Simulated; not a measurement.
**Cs2ZrCl6, settings compared**

input.yaml:

```yaml
crystal:
  lattice:
    - [0.0, 5.204208, 5.204208]
    - [5.204208, 0.0, 5.204208]
    - [5.204208, 5.204208, 0.0]
  atoms:
    - { symbol: Zr, position: [0.0, 0.0, 0.0] }
    - { symbol: Cs, position: [0.25, 0.25, 0.25] }
    - { symbol: Cs, position: [0.75, 0.75, 0.75] }
    - { symbol: Cl, position: [0.765, 0.235, 0.235] }
    - { symbol: Cl, position: [0.235, 0.765, 0.235] }
    - { symbol: Cl, position: [0.235, 0.765, 0.765] }
    - { symbol: Cl, position: [0.765, 0.235, 0.765] }
    - { symbol: Cl, position: [0.235, 0.235, 0.765] }
    - { symbol: Cl, position: [0.765, 0.765, 0.235] }
  symmetry: { tolerance: 0.0003 }
kpoints:
  mp_grid: { grid: [3, 3, 3], shift: [0, 0, 0] }
magnetization:
  spin_polarized: false
scf:
  occupations: { method: fermi_dirac }
hamiltonian:
  pseudopotentials: { kind: paw }
  xc: pbe
basis:
  ecutwfc: 420
output:
  forces: true
  stress: true
  eigenvalues: true
```

The command:

```bash
dft run input.yaml --threads 1 --pin off --max-ram 2560MiB --backend cpu --events-out ev --progress --plain --runs-dir out
```

Origin of the cell: a database entry, scaled a little.

The smearing width isn't typed, so it takes its default of 0.1 eV.

Output of this run (shortened):

```
Pseudopotentials: kind: paw
Pseudopotential: Zr, paw, valence charge 12, recommended cutoff 420 eV (normal), Zr.paw
Pseudopotential: Cs, paw, valence charge 9, recommended cutoff 420 eV (normal), Cs.paw
Pseudopotential: Cl, paw, valence charge 7, recommended cutoff 420 eV (normal), Cl.paw
Functional definition: PBE
  exchange = pbe_x(kappa = kappa, mu = beta*pi^2/3)
  correlation = pbe_c(beta = beta)
Crystal: 9 atoms, lattice volume = 281.899 Å³
Basis set: ecut = 420 eV, 5577 PW (Γ), exchange–correlation on 100×100×100 points (8 copies of the dense FFT grid, shifted against one another)
Bands: 45, of which v1, the nominal top of the filled ones, is band 36 counted from 1 (35 counted from 0)
Symmetry: 48 space group operations
Space group: Fm-3m (ITA 225), of the structure as read, at distance tolerance 2.0e-3 Å
[… 7 lines left out …]
Initial density: superposition of atomic densities (neutral atoms: chi_scale 0, normalization atom), corrected by the library's trained network
Functional: x = pbe(κ = 0.804, μ = 0.219515), c = pbe(β = 0.066725)
SCF iter   1: F=—  HF=-22020.452784 eV  Δρ=3.25e-4  dr2=1.27e-4
SCF iter   2: F=—  HF=-22020.451764 eV  Δρ=1.88e-4  dr2=5.46e-5  defer=1
SCF iter   3: F=—  HF=-22020.451719 eV  Δρ=8.39e-5  dr2=4.42e-5
SCF iter   4: F=—  HF=-22020.451714 eV  Δρ=2.80e-5  dr2=1.60e-6
SCF iter   5: F=—  HF=-22020.451721 eV  Δρ=5.63e-6  dr2=1.12e-7
SCF iter   6: F=-22020.451721 eV  HF=-22020.451721 eV  Δρ=1.33e-6  dr2=5.87e-9
SCF 1 converged in 6 iterations: F = -22020.451721 eV  dr2 = 5.87e-9
SCF converged after 6 iterations
Free energy (F): -22020.451721 eV
Harris-Foulkes:  -22020.451721 eV  (|F-HF|=5.69e-9)
Internal energy: -22020.451721 eV  (E = F + TS)
E sigma→0 (E₀):  -22020.451721 eV
Entropy (-TS):   -0.000000 eV (-0.000 meV/atom)
Fermi energy:    4.152756 eV
--- Per-component energies (eV) ---
  E_band       = -428.660673
  E_kinetic    = 1588.728541
  E_local      = -3435.556519  (includes V_loc(G=0)·N_el)
  E_nonlocal   = 307.905209
  E_hartree    = 1196.148981
  E_xc         = -1156.929435
  E_vxc        = -1180.815593  (∫ρ·V_xc dr)
  E_paw        = -17041.898811  (= ΣΔE_a)
  E_vpaw       = -101.221614  (= ΣTr[D̂ρ^β])
  E_aug_tail   = 0.000556  (compensation charges beyond the density's cutoff)
  E_ewald      = -3478.850244
  E_smearing   = -0.000000  (= −TS)
  Σ components = -22020.451721   (vs F -22020.451721, Δ=0.00e0)
--- Forces (eV/Å), atoms counted from 1 ---
  atom   1  Zr    -0.000000     0.000000    -0.000000
  atom   2  Cs     0.000000    -0.000000    -0.000000
  atom   3  Cs    -0.000000     0.000000    -0.000000
  atom   4  Cl     0.440794    -0.000000    -0.000000
  atom   5  Cl     0.000000     0.440794    -0.000000
  atom   6  Cl    -0.440794     0.000000     0.000000
  atom   7  Cl     0.000000    -0.440794    -0.000000
  atom   8  Cl     0.000000    -0.000000     0.440794
  atom   9  Cl     0.000000     0.000000    -0.440794
  max |Σ_I F_I| component: 1.11e-16 eV/Å
--- Stress (GPa, compression-positive) ---
        2.252581       0.000000      -0.000000
       -0.000000       2.252581       0.000000
       -0.000000       0.000000       2.252581
  P = ⅓ Tr σ = 2.2526 GPa (22.526 kbar)
```

The same input was run again with these changes:

1. `basis.xc_grid` default → 3; `scf.occupations.method` fermi_dirac → cold; `scf.occupations.width` default → 0.15
2. `scf.initial_density.chi_scale` default → 0.1
3. `scf.mixing.algorithm` default → broyden; `scf.mixing.beta` default → 0.7; `scf.mixing.ndim` default → 8
4. `magnetization.spin_polarized` false → "yes please"; `scf.max_iter` default → 75; typed moments: none

```json
{"run": "base", "end": "converged", "SCF iterations": "6", "P (GPa)": "2.25", "max force component (eV/Å)": "0.441", "moment (μB)": "–", "ΔE(σ→0) (meV/atom)": "0"}
{"run": "1", "end": "converged", "SCF iterations": "6", "P (GPa)": "2.25", "max force component (eV/Å)": "0.441", "moment (μB)": "–", "ΔE(σ→0) (meV/atom)": "0.00"}
{"run": "2", "end": "converged", "SCF iterations": "8", "P (GPa)": "2.25", "max force component (eV/Å)": "0.441", "moment (μB)": "–", "ΔE(σ→0) (meV/atom)": "0.00"}
{"run": "3", "end": "converged", "SCF iterations": "5", "P (GPa)": "2.25", "max force component (eV/Å)": "0.441", "moment (μB)": "–", "ΔE(σ→0) (meV/atom)": "0.00"}
{"run": "4", "end": "input refused", "SCF iterations": "0", "P (GPa)": "–", "max force component (eV/Å)": "–", "moment (μB)": "–", "ΔE(σ→0) (meV/atom)": "–"}
```

Energies are compared only where functional, datasets, charge and starting cell are the same.

Time of the base run: 6.3 s on 1 thread of Intel(R) Xeon(R) Platinum 8259CL CPU @ 2.50GHz (Skylake/Cascade Lake) (shared host), peak memory 0.57 GiB, from the program's own first density.
